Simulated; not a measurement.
# Mn3CuN (P-4m2): equation of state

One table from this session's results is given with a row withheld; the runs are named, their logs left out.

Computed with an electronic-structure code (DFT PBE, scalar-relativistic, plane waves, PAW, unless a step's input says otherwise).

These runs use a low cutoff (300 eV) and a coarse mesh on purpose, to show what cheap settings give: their numbers aren't properties of the material.

## The starting structure

Symmetry: P-4m2, No. 115, tetragonal system. Conventional cell: a = 3.852 Å, b = 3.852 Å, c = 3.779 Å, α = 90.00°, β = 90.00°, γ = 90.00°. Mn (site symmetry 2mm) is surrounded by 2 N at 1.93 Å. Mn (site symmetry -4m2) is surrounded by 2 N at 1.89 Å. Cu (site symmetry -4m2) is surrounded by 12 Mn at 2.63 to 2.77 Å. Around N (site symmetry -4m2) lie 6 Mn at 1.89 to 1.93 Å.

Coordinates:

```xyz
10
Lattice="3.8517 0.0000 0.0000 0.0000 3.8517 0.0000 0.0000 0.0000 7.5582" Properties=species:S:1:pos:R:3 pbc="T T T"
Mn    0.0000    1.9258    1.9845
Mn    1.9258    1.9258    0.0000
Mn    1.9258    0.0000    1.7946
Cu    0.0000    0.0000    0.0000
N     1.9258    1.9258    1.8896
Mn    0.0000    1.9258    5.7636
Mn    1.9258    1.9258    3.7791
Mn    1.9258    0.0000    5.5737
Cu    0.0000    0.0000    3.7791
N     1.9258    1.9258    5.6687
```

An earlier run at PBE left this cell at 11.213 Å³/atom and -0.01 GPa (4×4×2 mesh). The large moments point both ways and cancel.

Volume factors to run: 0.980, 1.020, 0.960, 1.040.

Set-up of the first run:

The input, input.yaml:

```yaml
crystal:
  lattice:
    - [3.8258370903, 0.0, 0.0]
    - [0.0, 3.8258370903, 0.0]
    - [0.0, 0.0, 7.5075140615]
  atoms:
    - { symbol: Mn, position: [0.0, 0.5, 0.2625621031], spin: 2.7 }
    - { symbol: Mn, position: [0.5, 0.5, 0.0], spin: 2.04 }
    - { symbol: Mn, position: [0.5, 0.0, 0.2374373651], spin: -2.7 }
    - { symbol: Cu, position: [0.0, 0.0, 0.0] }
    - { symbol: "N", position: [0.5, 0.5, 0.2500001023] }
    - { symbol: Mn, position: [0.0, 0.5, 0.7625626349], spin: -2.7 }
    - { symbol: Mn, position: [0.5, 0.5, 0.5], spin: -2.04 }
    - { symbol: Mn, position: [0.5, 0.0, 0.7374378969], spin: 2.7 }
    - { symbol: Cu, position: [0.0, 0.0, 0.5] }
    - { symbol: "N", position: [0.5, 0.5, 0.7499998977] }
basis:
  ecutwfc: 300
  ecutrho_ratio: 4
kpoints:
  mp_grid: { grid: [4, 4, 2] }
hamiltonian:
  xc: pbe
scf:
  occupations: { method: gaussian, width: 0.05 }
output:
  forces: true
  stress: true
  eigenvalues: true
  populations: true
magnetization:
  spin_polarized: true
relax:
  f_tol: 0.01
  max_steps: 40
  cell: { stress_tol: 0.1, fix: [volume] }
```

Started as:

```sh
> dft run input.yaml --threads 1 --pin off --max-ram 2560MiB --backend cpu --events-out ev --progress --plain --runs-dir out
```

Among the steps run: Volume × 0.980; Scaling the volume by 1.020; Scaling the volume by 0.960; Volume × 1.040.

One of the session's tables, all rows but one given; the rest of the session is left out.

It belongs to the step «The fit». 

| volume (Å³/atom) | energy (meV/atom) | pressure (GPa) | moment of atom 1 (μB) |
| --- | --- | --- | --- |
| 10.765 | 12.24 | 5.72 | 2.27 |
| 10.989 | 0.00 | 2.50 | 2.36 |
| 11.213 | 1.19 | -0.01 | 2.45 |
| 11.437 | ? | ? | ? |
| 11.662 | 12.97 | -4.55 | 2.61 |

Q: Estimate the row for volume (Å³/atom) = 11.437 from the others.

Worked estimate for «energy (meV/atom)». A straight line through the neighbours (11.213, 1.19) and (11.662, 12.97) gives 1.19 + (12.97 − 1.19) × (11.437 − 11.213) / (11.662 − 11.213) = 7.07; a parabola fitted to 3 rows on both sides gives 5.50.

As computed: energy (meV/atom): 6.08; pressure (GPa): -2.55; moment of atom 1 (μB): 2.53. In «energy (meV/atom)» the line misses by +0.99 and the parabola by -0.58.

To keep in mind: Warnings in the runs' records: cutoff below recommended, stability check not made.

Timing: 5 of the runs behind this (inputs of 10 atoms) took 2.6 to 5.3 min of wall time each (median 3.1 min), on one thread of Intel Xeon Platinum 8259CL (Skylake/Cascade Lake). The hosts were shared, and the program was a development build.
